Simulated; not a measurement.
CaIrO3:

```xyz
10
Lattice="1.5733 -4.9345 0.0000 1.5733 4.9345 0.0000 0.0000 0.0000 7.3019" Properties=species:S:1:pos:R:3 pbc="T T T"
Ir    0.0000    0.0000    0.0000
Ir    0.0000    0.0000    3.6509
Ca    1.5733   -2.4692    1.8255
Ca    1.5733    2.4692    5.4764
O     1.5733   -1.2593    4.0197
O     1.5733    1.2593    0.3687
O     1.5733    1.2593    3.2822
O     1.5733   -1.2593    6.9332
O     1.5733    4.1884    1.8255
O     1.5733   -4.1884    5.4764
```

Base run:

```yaml
Program: an electronic-structure code
Functional: PBEsol
Potentials_or_basis: built-in PAW
Cutoff: "420 eV (not typed: the program's choice for these potentials)"
k_mesh: 9 × 9 × 4
Occupations: fermi-dirac, width 0.05 eV
Spin: no spin polarisation
```

Its results: band gap on the k mesh none (metal or under the smearing width); pressure -4.0 GPa; largest force 0.314 eV/Å.

**Question.** The run is repeated on the same cell with these changes: functional from PBEsol to r2SCAN; cutoff from 420 eV (not typed: the program's choice for these potentials) to 500 eV (not typed: the program's choice for these potentials). What comes out?

**Answer.** Band gap on the k mesh none (metal or under the smearing width); pressure -1.6 GPa; largest force 0.211 eV/Å.

Caveats: the PAW data sets come from PBE, with cores solved anew for the run's functional, which leaves a small shift of forces and pressure.

Of two timed runs behind this (inputs of 10 atoms), the shorter needed 34 s of wall time and the longer 56 s, on 4 threads of Arm Neoverse V1. Launch command: `dft run input.yaml --threads 4 --pin off --max-ram 11264MiB --backend cpu --events-out ev --progress --plain --runs-dir out`. The hosts were shared with other jobs. The program was a development build.
